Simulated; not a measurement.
## TlPd₃: strain and displacement

```yaml
crystal:
  lattice:
    - [-2.07300, 2.07300, 3.74850]
    - [2.07300, -2.07300, 3.74850]
    - [2.07300, 2.07300, -3.74850]
  atoms:
    - { symbol: Tl, position: [0.00000, 0.00000, 0.00000] }
    - { symbol: Pd, position: [0.75000, 0.25000, 0.50000] }
    - { symbol: Pd, position: [0.25000, 0.75000, 0.50000] }
    - { symbol: Pd, position: [0.50000, 0.50000, 0.00000] }
```

Atom numbers follow the list: Tl1, Pd2, Pd3, Pd4.

Conventional cell: a = 4.146 Å, b = 4.146 Å, c = 7.497 Å, α = 90.00°, β = 90.00°, γ = 90.00°. Tl (atom 1) is surrounded by 12 Pd at 2.79 to 2.93 Å. Pd (atom 2) has 4 Tl at 2.79 Å and 8 Pd at 2.79 to 2.93 Å as nearest neighbours. Pd (atom 4) has 8 Pd at 2.79 Å and 4 Tl at 2.93 Å as nearest neighbours.

The cell is COD entry 1522856, as deposited and not checked against the literature; nothing was relaxed.

Spin polarisation is left out, and whether a magnetic state lies lower isn't shown here.

Spin–orbit coupling is left out, though it moves levels of the heavy atoms by tenths of an eV or more.

The calculation used DFT, PBEsol, all-electron PAW with datasets made for the crystal, scalar-relativistic.

Sampling and basis: a Γ-centred 12×12×12 k mesh, Fermi–Dirac smearing of 0.08 eV, cutoff 280 eV (chosen by the program for this cell), no spin polarisation.

The unchanged cell is at -0.07 GPa.

In a metal, stresses and small energies carry noise from the k mesh.

x, y and z are the Cartesian axes of the cell as listed; fractional coordinates follow a strain, and an engineering shear is twice the off-diagonal strain component.

With this change (equal xy, yz and zx engineering shear strains of -2 %), what becomes of the energy and stress and forces?

Energy change +4 meV/atom; stress change (xx, yy, zz, yz, xz, xy) 0.21, 0.21, 0.25, 1.55, 1.55, 0.94 GPa, compression positive; change of the force on Pd3 (0.012, -0.012, 0.000) eV/Å.

With this change (equal xy, yz and zx engineering shear strains of -1 %), what becomes of the energy and stress?

Energy change +1 meV/atom; stress change (xx, yy, zz, yz, xz, xy) 0.05, 0.05, 0.06, 0.78, 0.78, 0.48 GPa, compression positive.

With this change (equal xy, yz and zx engineering shear strains of +1 %), what becomes of the energy and stress?

Energy change +1 meV/atom; stress change (xx, yy, zz, yz, xz, xy) 0.05, 0.05, 0.06, -0.79, -0.79, -0.49 GPa, compression positive.

With this change (equal xy, yz and zx engineering shear strains of +2 %), what becomes of the energy and stress and forces?

Energy change +4 meV/atom; stress change (xx, yy, zz, yz, xz, xy) 0.21, 0.21, 0.25, -1.60, -1.60, -1.00 GPa, compression positive; change of the force on Pd2 (0.014, -0.014, 0.000) eV/Å.

Time and hardware: 5 timed runs behind this (inputs of 4 atoms) took 1.9 to 3 min of wall time each (median 3 min), on one thread of AMD EPYC 7R43 (Zen 3) or Arm Neoverse V2. Launch command: `dft run input.yaml --threads 1 --pin off --max-ram 4096MiB --backend cpu --events-out ev --progress --plain --runs-dir out`. The hosts were shared, and the program was a development build.
